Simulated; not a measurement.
Input and command of a calculation (plane waves; scalar-relativistic PAW potentials unless the input names others):

```yaml
crystal:
  lattice:
    - [5.8535865859, 0.0, 0.0]
    - [0.0, 3.5708631265, 0.0]
    - [0.0, 0.0, 6.3297870051]
  atoms:
    - { symbol: Ge, position: [0.8143921809, 0.75, 0.5776211589] }
    - { symbol: Ge, position: [0.1856078191, 0.25, 0.4223788411] }
    - { symbol: Ge, position: [0.6856078191, 0.25, 0.0776211589] }
    - { symbol: Ge, position: [0.3143921809, 0.75, 0.9223788411] }
    - { symbol: Pd, position: [0.9961717487, 0.75, 0.1904033389] }
    - { symbol: Pd, position: [0.0038282513, 0.25, 0.8095966611] }
    - { symbol: Pd, position: [0.5038282513, 0.25, 0.6904033389] }
    - { symbol: Pd, position: [0.4961717487, 0.75, 0.3095966611] }
basis:
  ecutwfc: "50 eV"
kpoints:
  mp_grid: { grid: [6, 10, 6] }
hamiltonian:
  xc: pbe
scf:
  occupations: { method: gaussian, width: 0.1 }
  max_iter: 60
output:
  forces: true
  eigenvalues: true
  stress: true
relax:
  adjacent_minimum: "off"
  f_tol: 0.005
  max_steps: 80
  cell: { stress_tol: 0.05 }
```

```bash
dft run input.yaml --threads 2 --pin off --max-ram 5120MiB --backend cpu --events-out ev --progress --plain --runs-dir out
```

Abridged log:
```
Basis set: ecut = 50 eV, 101 PW (Γ), exchange–correlation on 30×18×30 points (8 copies of the dense FFT grid, shifted against one another)
Bands: 77, of which v1, the nominal top of the filled ones, is band 64 counted from 1 (63 counted from 0)
Symmetry: 8 space group operations
k-points: 96 of 360
SCF iter   1: F=—  HF=-42143.730377 eV  |F-HF|=—  |Δ(HF+E_count)|=         —  Δρ=2.35e0  dr2=5.38e3  ethr=1.77e-3  ⟨swp⟩=1.0  Hψ=10176  notcnv=0
SCF iter   2: F=—  HF=-37775.289621 eV  |F-HF|=—  |Δ(HF+E_count)|=    4.37e3  Δρ=1.41e-1  dr2=2.67e1  ethr=1.77e-3  ⟨swp⟩=6.8  Hψ=47484  notcnv=0  defer=597
SCF iter   3: F=—  HF=-37762.284035 eV  |F-HF|=—  |Δ(HF+E_count)|=    1.30e1  Δρ=1.85e-2  dr2=8.98e-1  ethr=1.77e-3  ⟨swp⟩=4.0  Hψ=16124  notcnv=0  defer=634
SCF iter   4: F=—  HF=-37762.005138 eV  |F-HF|=—  |Δ(HF+E_count)|=   2.79e-1  Δρ=7.74e-3  dr2=2.45e-1  ethr=7.02e-4  ⟨swp⟩=2.3  Hψ=12112  notcnv=0  defer=642
SCF iter   5: F=—  HF=-37761.925700 eV  |F-HF|=—  |Δ(HF+E_count)|=   7.94e-2  Δρ=1.41e-3  dr2=6.23e-3  ethr=1.91e-4  ⟨swp⟩=2.0  Hψ=9579  notcnv=0  defer=642
SCF iter   6: F=—  HF=-37761.923737 eV  |F-HF|=—  |Δ(HF+E_count)|=   1.96e-3  Δρ=2.71e-4  dr2=2.48e-4  ethr=4.87e-6  ⟨swp⟩=2.1  Hψ=10254  notcnv=0  defer=641
SCF iter   7: F=—  HF=-37761.923680 eV  |F-HF|=—  |Δ(HF+E_count)|=   5.68e-5  Δρ=2.57e-5  dr2=1.38e-6  ethr=1.94e-7  ⟨swp⟩=2.3  Hψ=11718  notcnv=0  defer=641
SCF iter   8: F=—  HF=-37761.923603 eV  |F-HF|=—  |Δ(HF+E_count)|=   7.66e-5  Δρ=1.34e-5  dr2=2.90e-7  ethr=7.81e-11  ⟨swp⟩=14.5  Hψ=39682  notcnv=0
SCF iter   9: F=-37761.923603 eV  HF=-37761.923603 eV  |F-HF|=1.74e-8  |Δ(HF+E_count)|=   9.68e-8  Δρ=4.13e-6  dr2=2.78e-8  ethr=7.81e-11  ⟨swp⟩=4.0  Hψ=19257  notcnv=0
Error: refused after 9 iterations: one_centre_occupation = 2.06e0 (threshold 2.00e0); read on the Ge atom at site 3 (counted from 0), in its partial waves of l = 0. The loop had accepted its state. The figure is how many electrons the atom's PAW partial-wave expansion lays in one spin orbital inside its sphere. Of a state that the partial waves describe, at an atom whose sphere does not reach far into another's, it is at most what a level can hold: about one, and more with the corrected tetrahedra; the threshold leaves room over one. Most likely the run has filled a ghost state, a level that t ...
```

Q: What should be changed?

A: The fault is a cutoff far too low (basis.ecutwfc: 420 → "50 eV", the first being the value of the sound run). Setting it back cures it. The log, from which this was withheld above, says: «Warning: basis.ecutwfc = 50 eV is below the records' recommended 420 eV, and the density's cutoff is lower with it unless basis.ecutrho_ratio is high enough to keep the records' density cutoff: compare with a run at a higher cutoff» The SCF loop closed, but the program refused the state that it reached. A reference run from the same start on usual settings converged, and the end of its own relaxation has pressure 0.00 GPa, largest force 0.002 eV/Å, no gap on the mesh.

Time: 3.1 s on 2 threads of Arm Neoverse V2, on a shared host, peak memory 0.36 GiB.